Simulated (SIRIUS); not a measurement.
# NbC (Niobocarbide) under changes of volume

One of the cells (11.381 Å³/atom); the others are scaled copies at fixed shape and fractional positions:

```
Nb C
1.0
     0.00000    2.24935    2.24935
     2.24935    0.00000    2.24935
     2.24935    2.24935    0.00000
Nb C
1 1
Cartesian
  0.0000 0.0000 0.0000
  2.2493 2.2493 2.2493
```

| Item | Value |
| --- | --- |
| Program | SIRIUS 7.10.0 |
| Functional | PBE |
| Potentials or basis | PseudoDojo 0.4.1 PBE standard (scalar relativistic) |
| Cutoff | 1127 eV |
| Density cutoff | 4507 eV |
| k mesh | 10 × 10 × 10 |
| Occupations | fermi-dirac, width 0.05 eV |
| Spin | no spin polarisation |

```tsv
volume (Å³/atom)	energy over the lowest point (meV/atom)	pressure (GPa)
10.488	?	?
10.711	29.14	17.4
10.934	10.00	10.1
11.381	0.00	-2.6
11.604	7.31	-8.0
11.827	21.76	-12.8
```

What does the run at 10.488 Å³/atom give?

Energy over the lowest point 59.07 meV/atom; pressure 25.6 GPa.

Worked out: A Birch-Murnaghan fit of order 3 (a polynomial in V^(-2/3)) to the other rows has its minimum at 11.28 Å³/atom with B0 = V·E''(V) = 300 GPa and B' = 4.3. It gives 59.10 meV/atom at 10.488 Å³/atom, against the run's 59.07, and -dE/dV = 25.7 GPa, against 25.6.

Energies are extrapolated to zero smearing.

Cost: 6 timed runs behind this (PBE single point; inputs of 2 atoms) needed 35 to 45 s of wall time each (median 41 s), on one thread of Arm Neoverse V2. The hosts were shared, so the times are rough.
